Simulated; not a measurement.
**How the gradients follow the element M in KGaH4 and its analogues**

All values are calculated (DFT, PBE, plane waves and PAW, scalar-relativistic, 420 eV cutoff), not measured. The cells come from the Materials Project (computed, not necessarily observed phases), with the atoms as given. Spin–orbit coupling is left out, which moves gradients at and beside heavy atoms (Cs) by some per cent and at some sites by far more. All compounds take space group Pnma with the same Wyckoff sites and nearly the same cell shape, and differ in the element M (K, Rb, Cs). Sites are named by their Wyckoff letter. V_zz in 10²¹ V/m².

```csv
M,compound,source,cell edges (Å),first shell of H on d,H on d: V_zz (η),Ga on c: V_zz (η),M on c: V_zz (η)
K,KGaH4,MP,"8.975, 5.509, 7.229",1 Ga at 1.60 Å; also 3 K at 2.80–2.92 Å,0.95 (0.02),-1.95 (0.34),0.42 (0.97)
Rb,RbGaH4,MP,"9.718, 5.921, 7.812",1 Ga at 1.61 Å; also 3 Rb at 3.06–3.18 Å,0.92 (0.01),-1.99 (0.50),-0.68 (0.31)
Cs,CsGaH4,MP,"10.196, 6.105, 8.112",1 Ga at 1.61 Å; also 3 Cs at 3.21–3.32 Å,?,?,?
```

Q: Estimate the values withheld for CsGaH4.

A: H on d: 0.93 (0.01); Ga on c: -1.94 (0.48); Cs on c: -1.21 (0.19). Where η is near 1 the sign of V_zz means little.

Timing: 3 timed runs behind this (inputs of 24 atoms) took 30 to 79 s of wall time each, on one thread of various Arm Neoverse and Intel Xeon processors. Launch command: `dft run input.yaml --threads 1 --pin off --max-ram 2560MiB --backend cpu --events-out ev --progress --plain --runs-dir out`. The hosts were shared with other jobs. The program was a development build.
